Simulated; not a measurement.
All cells below were computed with PBE (plane-wave PAW, no spin polarisation, atoms fixed as given).

Question: Rank them by band gap on the k mesh, smallest first (a metal counts as zero).
A.
Na2HgO2 (420 eV, 8×8×8 mesh on the cell that ran, as a rule the primitive one, fermi-dirac 0.1 eV)
Space group I4/mmm (No. 139). a = 3.446 Å, b = 3.446 Å, c = 13.429 Å, α = 90.00°, β = 90.00°, γ = 90.00°
```tsv
atom	site	symmetry	x	y	z
Na	4e	4mm	0.5000	0.5000	0.8250
O	4e	4mm	0.5000	0.5000	0.6480
Hg	2a	4/mmm	0.0000	0.0000	0.0000
```
B.
CsScCl3 (420 eV, 5×5×6 mesh on the cell that ran, as a rule the primitive one, fermi-dirac 0.1 eV)
```cif
data_structure
_symmetry_space_group_name_H-M 'P6_3/mmc'
_symmetry_Int_Tables_number 194
_cell_length_a 7.4362
_cell_length_b 7.4362
_cell_length_c 6.1159
_cell_angle_alpha 90.000
_cell_angle_beta 90.000
_cell_angle_gamma 120.000
_cell_volume 292.89
loop_
_atom_site_label
_atom_site_type_symbol
_atom_site_symmetry_multiplicity
_atom_site_Wyckoff_symbol
_atom_site_fract_x
_atom_site_fract_y
_atom_site_fract_z
_atom_site_occupancy
Cl1 Cl 6 h 0.16110 0.83890 0.25000 1
Sc1 Sc 2 a 0.00000 0.00000 0.00000 1
Cs1 Cs 2 d 0.33333 0.66667 0.75000 1
```
C.
MgO (420 eV, 10×10×10 mesh on the cell that ran, as a rule the primitive one, fermi-dirac 0.1 eV)
Space group Fm-3m (No. 225). a = 4.317 Å, b = 4.317 Å, c = 4.317 Å, α = 90.00°, β = 90.00°, γ = 90.00°
```json
{"atom": "Mg", "site": "4a", "symmetry": "m-3m", "x": "0.0000", "y": "0.0000", "z": "0.0000"}
{"atom": "O", "site": "4b", "symmetry": "m-3m", "x": "0.5000", "y": "0.0000", "z": "0.0000"}
```

Answer: B (metal), A (1.81 eV), C (4.06 eV).

Origins: MgO, a database entry at a rescaled volume; Na2HgO2, a database entry at a rescaled volume; CsScCl3, a database entry at a rescaled volume. Caveats for one or more cells: no spin-orbit coupling, which can shift this gap by tenths of an eV; many states at the Fermi level without spin polarisation, so a magnetic state may lie lower.

Cost: 3 timed runs behind this (inputs of 2 to 10 atoms) needed 14 to 66 s of wall time each, on one thread (processor not recorded). The program was a development build.
